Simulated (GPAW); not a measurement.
# ZnS (F-43m) in GPAW: settings compared, part 2 of 2

GPAW 26.7.0. Earlier steps stand in the parts before.

## 4. Band structure, PBE

Contents of run.py:

```python
from ase.dft.bandgap import bandgap
from ase.io import read, write
from ase.units import GPa
from gpaw import GPAW, PW

atoms = read('ZnS.xyz')

calc = GPAW(mode=PW(600),
            xc='PBE',
            kpts={'size': (7, 7, 7), 'gamma': True},
            occupations={'name': 'fermi-dirac', 'width': 0.05},
            nbands=18,
            convergence={'density': 1e-05, 'energy': 1e-05},
            maxiter=150,
            txt='gpaw.txt')
atoms.calc = calc
energy = atoms.get_potential_energy()
forces = atoms.get_forces()
stress = atoms.get_stress()
calc.write('gs.gpw')
write('result.traj', atoms)
print(f'Energy: {energy:.6f} eV')
print('Forces (eV/A):')
print(forces.round(4))
print('Stress (GPa):', (stress / GPa).round(3))
print('Fermi level:', round(calc.get_fermi_level(), 4), 'eV')
print(f'Gap: {bandgap(calc)[0]:.4f} eV, direct: {bandgap(calc, direct=True)[0]:.4f} eV')

path = atoms.cell.bandpath('GXWKGLUWLK,UX', npoints=80, eps=1e-4)
bs_calc = calc.fixed_density(kpts=path, symmetry='off', nbands=28,
                             convergence={'bands': 'CBM+6.0', 'eigenstates': 1e-6}, txt='bands.txt')
bs = bs_calc.band_structure()
bs.write('bs.json')
print(f'Gap on the path: {bandgap(bs_calc)[0]:.4f} eV')
```

Contents of ZnS.xyz:

```xyz
2
Lattice="0.0000000000 2.7020000000 2.7020000000 2.7020000000 0.0000000000 2.7020000000 2.7020000000 2.7020000000 0.0000000000" Properties=species:S:1:pos:R:3 pbc="T T T"
Zn     4.0530000000      4.0530000000      4.0530000000
S      0.0000000000      0.0000000000      0.0000000000
```

Potentials or basis: GPAW PAW data sets (gpaw-data 1.2.1), pw.

On the command line:

```console
> OMP_NUM_THREADS=1 python run.py
```

gpaw.txt:

```text
__  _  _
 | _ |_)|_||  |
 |__||  | ||/\| - 26.7.0

Input parameters:
  mode=PW(ecut=600.0),
  convergence={'density': 1e-05, 'energy': 1e-05},
  kpts=MonkhorstPack(size=(7, 7, 7), gamma=True),
  maxiter=150,
  nbands=18,
  occupations=Occupations(name='fermi-dirac', width=0.05),
  xc=XC(name='PBE')

Diagonalizing LCAO Hamiltonian
Converting LCAO to pw mode

                    Zn

       S

Atoms  # Å, Bohr magnetons
|   | symbol |        x |        y |        z |    initial magnetic moments |
|---|--------|----------|----------|----------|-----------------------------|
| 0 |     Zn | 4.053000 | 4.053000 | 4.053000 | ( 0.0000,  0.0000,  0.0000) |
| 1 |      S | 0.000000 | 0.000000 | 0.000000 | ( 0.0000,  0.0000,  0.0000) |

Unit cell  # Å
| periodic |        x |        y |        z |  lengths |    angles |
|----------|----------|----------|----------|----------|-----------|
|      yes | 0.000000 | 2.702000 | 2.702000 | 3.821205 | 60.000000 |
|      yes | 2.702000 | 0.000000 | 2.702000 | 3.821205 | 60.000000 |
|      yes | 2.702000 | 2.702000 | 0.000000 | 3.821205 | 60.000000 |

Number of symmetries: 24
Symmetry operations  # r_c * U_cc + t_c -> r_c
|    | kind |            matrix            |
|----|------|------------------------------|
|  0 |  E   |  1, 0, 0,  0, 1, 0,  0, 0, 1 |
|  1 |  σ   |  1, 0, 0,  0, 0, 1,  0, 1, 0 |
|  2 |  σ   |  1, 0,-1,  0, 1,-1,  0, 0,-1 |
|  3 |  C3  |  1, 0,-1,  0, 0,-1,  0, 1,-1 |
|  4 |  C3  |  1,-1, 0,  0,-1, 1,  0,-1, 0 |
|  5 |  σ   |  1,-1, 0,  0,-1, 0,  0,-1, 1 |
|  6 |  σ   |  0, 1, 0,  1, 0, 0,  0, 0, 1 |
|  7 |  C3  |  0, 1, 0,  0, 0, 1,  1, 0, 0 |
|  8 |  C2  |  0, 1,-1,  1, 0,-1,  0, 0,-1 |
[... 144 lines left out ...]
- Maximum integral of absolute [eigenst]ate change: 4e-08 eV^2 / valence electron
maximum number of iterations: 150

SCF iterations
|iter     | |      energy | eigst |  dens |
|---------|-|-------------|-------|-------|
|iter:   1| |   -7.291389 | -0.08 |       |
|iter:   2| |   -7.205121 | -1.82 | -1.18 |
|iter:   3| |   -6.920517 | -1.50 | -1.23 |
|iter:   4| |   -6.921093 | -2.66 | -1.79 |
|iter:   5| |   -6.922564 | -3.64 | -2.23 |
|iter:   6| |   -6.922514 | -4.31 | -3.01 |
|iter:   7| |   -6.922538c| -5.20 | -3.53 |
|iter:   8| |   -6.922546c| -5.85 | -3.87 |
|iter:   9| |   -6.922546c| -8.04c| -4.90 |
|iter:  10| |   -6.922546c| -7.58c| -5.36c|

Converged in 10 steps
Energy contributions relative to reference atoms: (reference = -59718.946550)

Energy contributions:
  Kinetic:          10.983745
  Coulomb:          -9.313489
  Zero:              0.056305
  External:          0.000000
  Xc:               -8.649106
  Entropy:          -0.000000
  Spinorbit:         0.000000
  ----------------------------
  Free energy:      -6.922546
  Extrapolated:     -6.922546

dipole moment: (-14.590454, -14.590454, -14.590454)  # |e|*Ang

Fermi level: 4.697
Eigenvalues  # (at kpt = [0.000, 0.000, 0.000])
| band index |      eig [eV] | occ [0-2] |
|------------|---------------|-----------|
|          0 |        -9.387 |     2.000 |
|          1 |        -2.563 |     2.000 |
|          2 |        -2.563 |     2.000 |
|          3 |        -2.563 |     2.000 |
|          4 |        -2.069 |     2.000 |
|          5 |        -2.069 |     2.000 |
[... 10 lines left out ...]
|         16 |        18.294 |     0.000 |
|         17 |        18.294 |     0.000 |

Gap: 2.104 eV
Transition (v -> c):
  (s=0, k=0, n=8, [0.00, 0.00, 0.00]) -> (s=0, k=0, n=9, [0.00, 0.00, 0.00])
No difference between direct/indirect transitions

Forces  # eV/Ang
|       x |       y |        z |
|---------|---------|----------|
| 0.00000 | 0.00000 |  0.00000 |  # Zn   0
| 0.00000 | 0.00000 | -0.00000 |  # S    1

Stress tensor  # eV/Ang^3
|         x |         y |         z |
|-----------|-----------|-----------|
| -0.010165 | -0.000000 | -0.000000 |
| -0.000000 | -0.010165 | -0.000000 |
| -0.000000 | -0.000000 | -0.010165 |

# Writing to gs.gpw (mode='')
```

stdout:

```text
Energy: -6.922546 eV
Forces (eV/A):
[[ 0.  0.  0.]
 [ 0.  0. -0.]]
Stress (GPa): [-1.629 -1.629 -1.629 -0.    -0.    -0.   ]
Fermi level: 4.6965 eV
Gap: 2.1037 eV, direct: 2.1037 eV
Gap on the path: 2.1037 eV
```

bands.txt:

```text
Diagonalizing LCAO Hamiltonian
Converting LCAO to pw mode
convergence criteria:
- Maximum integral of absolute [eigenst]ate change: 1e-06 eV^2 / valence electron
maximum number of iterations: 150

SCF iterations
|iter     | |      energy | eigst |  dens |
|---------|-|-------------|-------|-------|
|iter:   1| |             | +0.54 |       |
[... 86 lines left out ...]
         [0.40277778, 0.40277778, 0.69444444],
         [0.38888889, 0.38888889, 0.72222222],
         [0.375     , 0.375     , 0.75      ],
         [0.625     , 0.25      , 0.625     ],
         [0.59375   , 0.1875    , 0.59375   ],
         [0.5625    , 0.125     , 0.5625    ],
         [0.53125   , 0.0625    , 0.53125   ],
         [0.5       , 0.        , 0.5       ]])),
  maxiter=150,
  nbands=28,
  occupations=Occupations(name='fermi-dirac', width=0.05),
  symmetry=Symmetry(point_group=False, time_reversal=False),
  xc=XC(name='PBE')
```

What came out:

```
Free energy             : -6.9225 eV
Pressure                : 1.6 GPa
Band gap on the k mesh  : 2.10 eV, direct
Band gap along the path : 2.10 eV, direct
```

Levels at the corners of the path, in eV from the valence-band top:
```tsv
point	band 5	band 6	band 7	band 8	band 9	band 10	band 11	band 12	band 13
Γ	-5.82	-5.82	0.00	0.00	0.00	2.10	6.37	6.37	6.37
X	-5.75	-5.60	-4.55	-2.22	-2.22	3.40	4.07	10.96	11.93
W	-5.86	-5.42	-4.58	-2.75	-2.71	5.68	6.03	7.85	8.20
K	-5.79	-5.47	-4.61	-3.11	-1.80	4.12	5.95	9.35	9.73
Γ	-5.82	-5.82	0.00	0.00	0.00	2.10	6.37	6.37	6.37
L	-5.79	-5.62	-5.29	-0.86	-0.86	3.31	6.89	6.89	8.86
U	-5.79	-5.47	-4.61	-3.11	-1.80	4.12	5.95	9.35	9.73
W	-5.86	-5.42	-4.58	-2.75	-2.71	5.68	6.03	7.85	8.20
L	-5.79	-5.62	-5.29	-0.86	-0.86	3.31	6.89	6.89	8.86
K	-5.79	-5.47	-4.61	-3.11	-1.80	4.12	5.95	9.35	9.73
U	-5.79	-5.47	-4.61	-3.11	-1.80	4.12	5.95	9.35	9.73
X	-5.75	-5.60	-4.55	-2.22	-2.22	3.40	4.07	10.96	11.93
```

## 5. Equation of state, revTPSS

Contents of run.py:

```python
from ase.eos import EquationOfState
from ase.io import Trajectory
from ase.spacegroup import crystal
from ase.units import GPa
from gpaw import GPAW, PW

# Zn 4c
# S 4a
atoms = crystal(['Zn', 'S'],
                basis=[[0.25, 0.25, 0.25],
                       [0.0, 0.0, 0.0]],
                spacegroup=216, setting=1,  # F-43m
                cellpar=[5.404, 5.404, 5.404, 90.0, 90.0, 90.0],
                primitive_cell=True)

traj = Trajectory('eos.traj', 'w')
volumes, energies = [], []
for x in [0.94, 0.96, 0.98, 1.0, 1.02, 1.04, 1.06]:
    a = atoms.copy()
    a.set_cell(atoms.cell * x**(1 / 3), scale_atoms=True)
    calc = GPAW(mode=PW(600),
                xc='MGGA_X_REVTPSS+MGGA_C_REVTPSS',
                kpts={'size': (7, 7, 7), 'gamma': True},
                occupations={'name': 'fermi-dirac', 'width': 0.05},
                nbands=18,
                convergence={'density': 1e-05, 'energy': 1e-05},
                eigensolver='davidson',
                maxiter=150,
                txt=f'eos-{x:.2f}.txt')
    a.calc = calc
    energies.append(a.get_potential_energy(force_consistent=True))
    volumes.append(a.get_volume())
    p = -a.get_stress()[:3].mean() / GPa
    calc.write(f'eos-{x:.2f}.gpw')
    traj.write(a)
    print(f'{x:.2f} {volumes[-1]:10.4f} A^3 {energies[-1]:14.6f} eV {p:9.3f} GPa', flush=True)

v0, e0, B = EquationOfState(volumes, energies, eos='birchmurnaghan').fit()
print(f'V0 = {v0:.4f} A^3, E0 = {e0:.6f} eV, B0 = {B / GPa:.2f} GPa')
```

On the command line:

```console
> OMP_NUM_THREADS=1 python run.py
```

The run converged. Its results:

```yaml
Equilibrium_volume: "19.90 Å³/atom (rough: see the caveat)"
Bulk_modulus: 72 GPa (rough)
```

Energy against volume, from the lowest point:
```csv
volume (Å³/atom),energy (meV/atom)
18.543,23.20
18.938,11.09
19.332,3.51
19.727,0.00
20.121,0.19
20.516,3.71
20.910,10.20
```

Caveat: the PAW data sets were made with another functional, which shifts forces and pressure a little.

## 6. Summary

```csv
task,level,older calculator (legacy_gpaw),band path,band points,eigensolver,gap on the mesh (eV)
band structure,optB88-vdW,yes,"GXWKGLUWLK,UX",80,-,2.12
band structure,PBE,-,"GXWKGLUWLK,UX",80,-,2.10
equation of state,revTPSS,-,-,-,davidson,-
```

Alike in all rows: potentials or basis GPAW PAW data sets (gpaw-data 1.2.1), pw; no spin polarisation; cell as given; k mesh 7 × 7 × 7; cutoff (eV) 600; smearing fermi-dirac 0.05 eV.

Caveats: the PAW data sets were made with another functional, which shifts forces and pressure a little (some runs).

Total energies depend on the potentials used, so only differences within one code and one set of settings carry meaning.

## 7. How close it comes

Step 2. A measured gap of ZnS is 3.85 eV (direct; 19 K; quoted in “Electronic, vibrational, and thermodynamic properties of ZnS (zincblende and rocksalt structure)”, 2009, arxiv:0911.5022); the calculated 2.12 eV misses it by -1.73 eV. The value is that of optB88-vdW, without temperature or zero-point motion.

Step 4. Against the measured gap of ZnS, 3.85 eV (direct; 19 K; quoted in “Electronic, vibrational, and thermodynamic properties of ZnS (zincblende and rocksalt structure)”, 2009, arxiv:0911.5022), the calculated 2.10 eV is off by -1.75 eV. The value is that of PBE, without temperature or zero-point motion. Semilocal functionals fall short of measured gaps as a rule.
